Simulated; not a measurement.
Crystal: NiI2.

```
CELL_PARAMETERS angstrom
1.94600 1.12352 6.54467
-1.94600 1.12352 6.54467
0.00000 -2.24705 6.54467
ATOMIC_POSITIONS crystal
I 0.75000 0.75000 0.75000
I 0.25000 0.25000 0.25000
Ni 0.00000 0.00000 0.00000
```

Alike in all runs: program unnamed; functional PBEsol; potentials or basis built-in PAW; cutoff 420 eV (not typed: the program's choice for these potentials); k mesh 8 × 8 × 8; occupations fermi-dirac, width 0.05 eV.

Starts and where they ended:

| start | free energy over the lowest (meV/atom) | net moment (μB) | site or absolute moments (μB) | gap |
| --- | --- | --- | --- | --- |
| collinear spin, ferromagnetic start of up to 1 μB | 0.0 | 1.91 | I +0.22; Ni +1.24 | none (metal or under the smearing width) |
| no spin polarisation | 71.1 | - | - | none (metal or under the smearing width) |
| collinear spin, random start of up to 1.18 μB | 0.0 | 1.91 | I +0.22; Ni +1.24 | none (metal or under the smearing width) |
| collinear spin, ferromagnetic start of up to 2.5 μB | 0.0 | 1.91 | I +0.22; Ni +1.24 | none (metal or under the smearing width) |

Allowing spin polarisation gains 71 meV/atom. A still lower state may exist.

Caveats: the cell is far from rest, so the order of the states can change on relaxing; semilocal functionals often make such compounds metallic where correlation or magnetic order opens a gap, which also shifts bond lengths; forces of over 1 eV/Å show positions far from the minimum, so gaps and moduli don't describe the material at rest.

Run times: 4 timed runs behind this (PBEsol single point; inputs of 3 atoms) took 7.7 to 24 s of wall time each, on 2 threads of Arm Neoverse V1. Launch command: `dft run input.yaml --threads 2 --pin off --max-ram 5632MiB --backend cpu --events-out ev --progress --plain --runs-dir out`. The hosts were shared with other jobs. The program was a development build.
